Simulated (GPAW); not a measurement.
# NbRu (Pm-3m) in GPAW: further runs

One crystal, NbRu, is run at these levels: PBEsol; tasks: band structure.

All numbers are computed with GPAW 26.7.0; they aren't measurements. Logs are shortened: lines on timing, memory, paths and dates and some standing lists are left out, and cuts for length are marked. The log counts tension as positive stress, the text compression.

## 1. The structure

It takes space group Pm-3m (No. 221, cubic). Conventional cell: a = 3.184 Å, b = 3.184 Å, c = 3.184 Å, α = 90.00°, β = 90.00°, γ = 90.00°. Around Ru (site symmetry m-3m) lie 8 Nb at 2.76 Å. Nb (site symmetry m-3m) has 8 Ru at 2.76 Å as nearest neighbours.

## 2. Band structure, PBEsol

run.py reads:

```python
from ase import Atoms
from ase.dft.bandgap import bandgap
from ase.io import write
from ase.units import GPa
from gpaw import GPAW, PW, setup_paths

setup_paths.insert(0, '.')

atoms = Atoms(['Ru', 'Nb'],
              cell=[[3.184, 0.0, 0.0],
                    [0.0, 3.184, 0.0],
                    [0.0, 0.0, 3.184]],
              scaled_positions=[[0.5, 0.5, 0.5],
                                [0.0, 0.0, 0.0]],
              pbc=True)

calc = GPAW(mode=PW(600),
            xc='PBEsol',
            kpts={'size': (8, 8, 8), 'gamma': True},
            occupations={'name': 'fermi-dirac', 'width': 0.05},
            nbands=28,
            convergence={'density': 1e-05, 'energy': 1e-05},
            maxiter=150,
            txt='gpaw.txt')
atoms.calc = calc
energy = atoms.get_potential_energy()
forces = atoms.get_forces()
stress = atoms.get_stress()
calc.write('gs.gpw')
write('result.traj', atoms)
print(f'Energy: {energy:.6f} eV')
print('Forces (eV/A):')
print(forces.round(4))
print('Stress (GPa):', (stress / GPa).round(3))
print('Fermi level:', round(calc.get_fermi_level(), 4), 'eV')
print(f'Gap: {bandgap(calc)[0]:.4f} eV, direct: {bandgap(calc, direct=True)[0]:.4f} eV')

path = atoms.cell.bandpath('GXMGRX,MR', npoints=60, eps=1e-4)
bs_calc = calc.fixed_density(kpts=path, symmetry='off', nbands=40,
                             convergence={'bands': 'CBM+6.0', 'eigenstates': 1e-6}, txt='bands.txt')
bs = bs_calc.band_structure()
bs.write('bs.json')
print(f'Gap on the path: {bandgap(bs_calc)[0]:.4f} eV')
```

Potentials or basis: PAW data sets generated in the run's folder for this functional, pw.

The run is started by

```sh
$ gpaw-setup -f PBEsol Nb Ru
$ OMP_NUM_THREADS=1 python run.py
```

gpaw.txt:

```text
__  _  _
 | _ |_)|_||  |
 |__||  | ||/\| - 26.7.0

Input parameters:
  mode=PW(ecut=600.0),
  convergence={'density': 1e-05, 'energy': 1e-05},
  kpts=MonkhorstPack(size=(8, 8, 8), gamma=True),
  maxiter=150,
  nbands=28,
  occupations=Occupations(name='fermi-dirac', width=0.05),
  xc=XC(name='PBEsol')

Diagonalizing LCAO Hamiltonian
Converting LCAO to pw mode
   .-------.
  /|       |
 * |       |
 | |  Ru   |
 | .-------.
 |/       /
 Nb------*

Atoms  # Å, Bohr magnetons
|   | symbol |        x |        y |        z |    initial magnetic moments |
|---|--------|----------|----------|----------|-----------------------------|
| 0 |     Ru | 1.592000 | 1.592000 | 1.592000 | ( 0.0000,  0.0000,  0.0000) |
| 1 |     Nb | 0.000000 | 0.000000 | 0.000000 | ( 0.0000,  0.0000,  0.0000) |

Unit cell  # Å
| periodic |        x |        y |        z |  lengths |    angles |
|----------|----------|----------|----------|----------|-----------|
|      yes | 3.184000 | 0.000000 | 0.000000 | 3.184000 | 90.000000 |
|      yes | 0.000000 | 3.184000 | 0.000000 | 3.184000 | 90.000000 |
|      yes | 0.000000 | 0.000000 | 3.184000 | 3.184000 | 90.000000 |

Number of symmetries: 48
Symmetry operations  # r_c * U_cc + t_c -> r_c
|    | kind |            matrix            |
|----|------|------------------------------|
|  0 |  E   |  1, 0, 0,  0, 1, 0,  0, 0, 1 |
|  1 |  σ   |  1, 0, 0,  0, 1, 0,  0, 0,-1 |
|  2 |  σ   |  1, 0, 0,  0, 0, 1,  0, 1, 0 |
|  3 |  C4  |  1, 0, 0,  0, 0, 1,  0,-1, 0 |
|  4 |  C4  |  1, 0, 0,  0, 0,-1,  0, 1, 0 |
|  5 |  σ   |  1, 0, 0,  0, 0,-1,  0,-1, 0 |
|  6 |  σ   |  1, 0, 0,  0,-1, 0,  0, 0, 1 |
|  7 |  C2  |  1, 0, 0,  0,-1, 0,  0, 0,-1 |
|  8 |  σ   |  0, 1, 0,  1, 0, 0,  0, 0, 1 |
|  9 |  C2  |  0, 1, 0,  1, 0, 0,  0, 0,-1 |
| 10 |  C3  |  0, 1, 0,  0, 0, 1,  1, 0, 0 |
| 11 |  S6  |  0, 1, 0,  0, 0, 1, -1, 0, 0 |
| 12 |  S6  |  0, 1, 0,  0, 0,-1,  1, 0, 0 |
| 13 |  C3  |  0, 1, 0,  0, 0,-1, -1, 0, 0 |
| 14 |  C4  |  0, 1, 0, -1, 0, 0,  0, 0, 1 |
| 15 |  S4  |  0, 1, 0, -1, 0, 0,  0, 0,-1 |
| 16 |  C3  |  0, 0, 1,  1, 0, 0,  0, 1, 0 |
| 17 |  S6  |  0, 0, 1,  1, 0, 0,  0,-1, 0 |
| 18 |  σ   |  0, 0, 1,  0, 1, 0,  1, 0, 0 |
| 19 |  C4  |  0, 0, 1,  0, 1, 0, -1, 0, 0 |
| 20 |  C2  |  0, 0, 1,  0,-1, 0,  1, 0, 0 |
| 21 |  S4  |  0, 0, 1,  0,-1, 0, -1, 0, 0 |
| 22 |  S6  |  0, 0, 1, -1, 0, 0,  0, 1, 0 |
| 23 |  C3  |  0, 0, 1, -1, 0, 0,  0,-1, 0 |
| 24 |  S6  |  0, 0,-1,  1, 0, 0,  0, 1, 0 |
| 25 |  C3  |  0, 0,-1,  1, 0, 0,  0,-1, 0 |
| 26 |  C4  |  0, 0,-1,  0, 1, 0,  1, 0, 0 |
| 27 |  σ   |  0, 0,-1,  0, 1, 0, -1, 0, 0 |
| 28 |  S4  |  0, 0,-1,  0,-1, 0,  1, 0, 0 |
| 29 |  C2  |  0, 0,-1,  0,-1, 0, -1, 0, 0 |
| 30 |  C3  |  0, 0,-1, -1, 0, 0,  0, 1, 0 |
| 31 |  S6  |  0, 0,-1, -1, 0, 0,  0,-1, 0 |
| 32 |  C4  |  0,-1, 0,  1, 0, 0,  0, 0, 1 |
| 33 |  S4  |  0,-1, 0,  1, 0, 0,  0, 0,-1 |
| 34 |  S6  |  0,-1, 0,  0, 0, 1,  1, 0, 0 |
| 35 |  C3  |  0,-1, 0,  0, 0, 1, -1, 0, 0 |
| 36 |  C3  |  0,-1, 0,  0, 0,-1,  1, 0, 0 |
| 37 |  S6  |  0,-1, 0,  0, 0,-1, -1, 0, 0 |
| 38 |  σ   |  0,-1, 0, -1, 0, 0,  0, 0, 1 |
| 39 |  C2  |  0,-1, 0, -1, 0, 0,  0, 0,-1 |
| 40 |  σ   | -1, 0, 0,  0, 1, 0,  0, 0, 1 |
| 41 |  C2  | -1, 0, 0,  0, 1, 0,  0, 0,-1 |
| 42 |  C2  | -1, 0, 0,  0, 0, 1,  0, 1, 0 |
| 43 |  S4  | -1, 0, 0,  0, 0, 1,  0,-1, 0 |
| 44 |  S4  | -1, 0, 0,  0, 0,-1,  0, 1, 0 |
| 45 |  C2  | -1, 0, 0,  0, 0,-1,  0,-1, 0 |
| 46 |  C2  | -1, 0, 0,  0,-1, 0,  0, 0, 1 |
| 47 |  i   | -1, 0, 0,  0,-1, 0,  0, 0,-1 |

BZ-sampling:
  Number of BZ points: 512
  Number of IBZ points: 35

  Monkhorst-Pack size: [8, 8, 8]
  Monkhorst-Pack shift: [0.0625, 0.0625, 0.0625]

K-points  # in reciprocal-cell coordinates
|     |                                coordinates |     weight |
|-----|--------------------------------------------|------------|
|   0 | (  0.00000000,   0.00000000,   0.00000000) | 0.00195312 |
|   1 | (  0.12500000,   0.00000000,   0.00000000) | 0.01171875 |
|   2 | (  0.12500000,   0.12500000,   0.00000000) | 0.02343750 |
|   3 | (  0.12500000,   0.12500000,   0.12500000) | 0.01562500 |
|   4 | (  0.25000000,   0.00000000,   0.00000000) | 0.01171875 |
|   5 | (  0.25000000,   0.12500000,   0.00000000) | 0.04687500 |
|   6 | (  0.25000000,   0.12500000,   0.12500000) | 0.04687500 |
|   7 | (  0.25000000,   0.25000000,   0.00000000) | 0.02343750 |
|   8 | (  0.25000000,   0.25000000,   0.12500000) | 0.04687500 |
|   9 | (  0.25000000,   0.25000000,   0.25000000) | 0.01562500 |
| ... |                                            |            |
|  34 | (  0.50000000,   0.50000000,   0.50000000) | 0.00195312 |

Plane wave coefficients: 1108
Cutoff: 600.0 eV

Spin-components: 1 (collinear spins)
Bands:           28
Projectors:      12
Spin-degeneracy: 2
Datatype:        complex128

Parallelization:
  kpt:    1
  domain: 1
  band:   1

Density:
  Valence electrons: 29.0
  Components: 1
  Grid points: [18 18 18]
  Charge: 0.0  # |e|

Potential:
  Grid points: [18 18 18]

species:
  Ru:
    name:    Ruthenium
    Z:       44.0
    valence: 16
    core:    28
    charge:  0.0  # [|e|]
    compensation charges:
      type: gauss
      rc: 0.39  # [Å]
      lmax: 2
    cutoffs:
      filter: 2.16  # [Å]
      core: 1.30  # [Å]
    projectors
    | kind |    occ | energy [eV] | rcut [Å] |
    |------|--------|-------------|----------|
    |   4s |  2.000 |     -76.260 |    1.281 |
    |   5s |  1.000 |      -4.265 |    1.281 |
    |   4p |  6.000 |     -46.387 |    1.286 |
    |   5p |  0.000 |      -0.866 |    1.286 |
    |   4d |  7.000 |      -5.218 |    1.254 |
    |    d |        |      21.994 |    1.254 |

    Using partial waves for Ru as LCAO basis

  Nb:
    name:    Niobium
    Z:       41.0
    valence: 13
    core:    28
    charge:  0.0  # [|e|]
    compensation charges:
      type: gauss
      rc: 0.40  # [Å]
      lmax: 2
    cutoffs:
      filter: 2.35  # [Å]
      core: 1.51  # [Å]
    projectors
    | kind |    occ | energy [eV] | rcut [Å] |
    |------|--------|-------------|----------|
    |   4s |  2.000 |     -58.318 |    1.323 |
    |   5s |  1.000 |      -4.011 |    1.323 |
    |   4p |  6.000 |     -34.497 |    1.323 |
    |   5p |  0.000 |      -1.086 |    1.323 |
    |   4d |  4.000 |      -3.056 |    1.244 |
    |    d |        |      24.155 |    1.244 |

    Using partial waves for Nb as LCAO basis

Reference energy: -227030.650744  # eV

eigensolver:
  PPCG
  Converge bands: occupied
  niter=2

density mixing:
  MSR1-Mixer
  Pratt-step length: 0.05
  Maximum mixing coefficient: 0.75
  Old densities: 10
  SVD Regularization: 0.005
  Good broyden scale: 1.0
  Trust region scale: 1.0
  Backstep threshold: 4.0
  History deletion threshold: 6.0
  Fourier metric: weight=20.0, sigma=0.015

occupation numbers:
  Fermi-Dirac:
    width: 0.0500  # eV

poisson solver:
  ecut: 4800.0  # eV

xc functional:
  name: PBEsol with 2 nearest neighbor stencil

convergence criteria:
[... 6 lines left out ...]
|iter     | |      energy | eigst |  dens |
|---------|-|-------------|-------|-------|
|iter:   1| |  -23.314877 | +0.14 |       |
|iter:   2| |  -23.028936 | -2.55 | -1.03 |
|iter:   3| |  -21.812427 | -1.47 | -1.07 |
|iter:   4| |  -22.579961 | -1.98 | -1.52 |
|iter:   5| |  -21.723877 | -2.35 | -1.14 |
|iter:   6| |  -21.722179 | -3.97 | -2.09 |
|iter:   7| |  -21.720298 | -4.48 | -2.27 |
|iter:   8| |  -21.720310 | -5.91 | -3.17 |
|iter:   9| |  -21.720312c| -7.12 | -3.86 |
|iter:  10| |  -21.720312c| -8.40c| -5.06c|

Converged in 10 steps
Energy contributions relative to reference atoms: (reference = -227030.650744)

Energy contributions:
  Kinetic:         -10.751517
  Coulomb:           1.143504
  Zero:             -0.267631
  External:          0.000000
  Xc:              -11.828725
  Entropy:          -0.031885
  Spinorbit:         0.000000
  ----------------------------
  Free energy:     -21.736255
  Extrapolated:    -21.720312

dipole moment: (-11.691807, -11.691807, -11.691807)  # |e|*Ang

Fermi level: 12.532
Eigenvalues  # (at kpt = [0.000, 0.000, 0.000])
| band index |      eig [eV] | occ [0-2] |
|------------|---------------|-----------|
|          0 |       -60.440 |     2.000 |
|        ... |               |           |
|          6 |       -18.924 |     2.000 |
|          7 |       -18.924 |     2.000 |
|          8 |         4.997 |     2.000 |
|          9 |         6.924 |     2.000 |
|         10 |         6.924 |     2.000 |
|         11 |        10.300 |     2.000 |
[... 8 lines left out ...]
|         20 |        20.852 |     0.000 |
|         21 |        20.852 |     0.000 |
|        ... |               |           |
|         27 |        31.491 |     0.000 |

No gap
No difference between direct/indirect transitions

Forces  # eV/Ang
|       x |       y |       z |
|---------|---------|---------|
| 0.00000 | 0.00000 | 0.00000 |  # Ru   0
| 0.00000 | 0.00000 | 0.00000 |  # Nb   1

Stress tensor  # eV/Ang^3
|        x |        y |        z |
|----------|----------|----------|
| 0.063897 | 0.000000 | 0.000000 |
| 0.000000 | 0.063897 | 0.000000 |
| 0.000000 | 0.000000 | 0.063897 |

# Writing to gs.gpw (mode='')
```

stdout:

```text
Energy: -21.720312 eV
Forces (eV/A):
[[0. 0. 0.]
 [0. 0. 0.]]
Stress (GPa): [10.237 10.237 10.237  0.     0.     0.   ]
Fermi level: 12.5318 eV
Gap: 0.0000 eV, direct: 0.0000 eV
Gap on the path: 0.0000 eV
```

bands.txt:

```text
Diagonalizing LCAO Hamiltonian
Converting LCAO to pw mode
convergence criteria:
- Maximum integral of absolute [eigenst]ate change: 1e-06 eV^2 / valence electron
maximum number of iterations: 150

SCF iterations
|iter     | |      energy | eigst |  dens |
|---------|-|-------------|-------|-------|
|iter:   1| |             | +0.29 |       |
[... 64 lines left out ...]
         [0.5       , 0.5       , 0.0625    ],
         [0.5       , 0.5       , 0.125     ],
         [0.5       , 0.5       , 0.1875    ],
         [0.5       , 0.5       , 0.25      ],
         [0.5       , 0.5       , 0.3125    ],
         [0.5       , 0.5       , 0.375     ],
         [0.5       , 0.5       , 0.4375    ],
         [0.5       , 0.5       , 0.5       ]])),
  maxiter=150,
  nbands=40,
  occupations=Occupations(name='fermi-dirac', width=0.05),
  symmetry=Symmetry(point_group=False, time_reversal=False),
  xc=XC(name='PBEsol')
```

It took 23 s on 1 thread of AMD EPYC 9R45 (Zen 5), shared host; peak memory 0.24 GiB.

Results:

| Item | Value |
| --- | --- |
| Free energy | -21.7363 eV |
| Pressure | -10.2 GPa |
| Band gap along the path | none (metal or under the smearing width) |

Levels at the corners of the path, in eV from the Fermi level:
```
point  band 11  band 12  band 13  band 14  band 15  band 16  band 17  band 18
    Γ    -5.61    -2.23    -2.23    -2.23     0.81     0.81     3.37     3.37
    X    -3.68    -2.31    -2.15    -2.15    -1.24    -0.24    -0.24     0.97
    M    -3.86    -3.86    -0.26     0.08     1.03     1.03     1.32     3.18
    Γ    -5.61    -2.23    -2.23    -2.23     0.81     0.81     3.37     3.37
    R    -3.38    -2.84    -2.84    -2.84    -0.19    -0.19     3.32     3.32
    X    -3.68    -2.31    -2.15    -2.15    -1.24    -0.24    -0.24     0.97
    M    -3.86    -3.86    -0.26     0.08     1.03     1.03     1.32     3.18
    R    -3.38    -2.84    -2.84    -2.84    -0.19    -0.19     3.32     3.32
```

## 3. Band structure, PBEsol, spin-orbit coupling, no magnetisation

Changes to run.py since step 2:

```diff
@@ -1 +1,2 @@
+import numpy as np
 from ase import Atoms
@@ -5,2 +6,3 @@
 from gpaw import GPAW, PW, setup_paths
+from gpaw.spinorbit import soc_eigenstates
 
@@ -43 +45,7 @@
 print(f'Gap on the path: {bandgap(bs_calc)[0]:.4f} eV')
+
+soc = soc_eigenstates(bs_calc, theta=90, phi=0)
+np.savetxt('soc_bands.dat', soc.eigenvalues(), fmt='%.4f')
+mesh = soc_eigenstates('gs.gpw', theta=90, phi=0)
+np.savetxt('soc_mesh.dat', mesh.eigenvalues(), fmt='%.4f')
+print('Fermi level with spin-orbit coupling:', round(mesh.fermi_level, 4), 'eV')
```

Potentials or basis: PAW data sets generated in the run's folder for this functional, pw.

The run is started by

```sh
$ gpaw-setup -f PBEsol Nb Ru
$ OMP_NUM_THREADS=1 python run.py
```

It took 23 s on 1 thread of AMD EPYC 9R45 (Zen 5), shared host; peak memory 0.3 GiB.

The run converged. Its results:

```yaml
Free_energy: -21.7363 eV
Pressure: -10.2 GPa
Band_gap_along_the_path: none (metal or under the smearing width)
```

Levels at the corners of the path, in eV from the Fermi level:
```
point  band 24  band 25  band 26  band 27  band 28  band 29  band 30  band 31  band 32  band 33
    Γ    -2.30    -2.30    -2.30    -2.11    -2.11     0.82     0.82     0.82     0.82     3.30
    X    -2.31    -2.24    -2.24    -2.07    -2.07    -1.23    -1.23    -0.31    -0.31    -0.18
    M    -3.83    -0.27    -0.27     0.08     0.08     1.03     1.03     1.04     1.04     1.33
    Γ    -2.30    -2.30    -2.30    -2.11    -2.11     0.82     0.82     0.82     0.82     3.30
    R    -2.96    -2.78    -2.78    -2.78    -2.78    -0.18    -0.18    -0.18    -0.18     3.32
    X    -2.31    -2.24    -2.24    -2.07    -2.07    -1.23    -1.23    -0.31    -0.31    -0.18
    M    -3.83    -0.27    -0.27     0.08     0.08     1.03     1.03     1.04     1.04     1.33
    R    -2.96    -2.78    -2.78    -2.78    -2.78    -0.18    -0.18    -0.18    -0.18     3.32
```

Caveat: spin-orbit coupling was added after a scalar SCF, so levels and gaps hold it while energy, forces, pressure and moments don't; this program's spin-orbit splittings come out too wide for heavy elements.
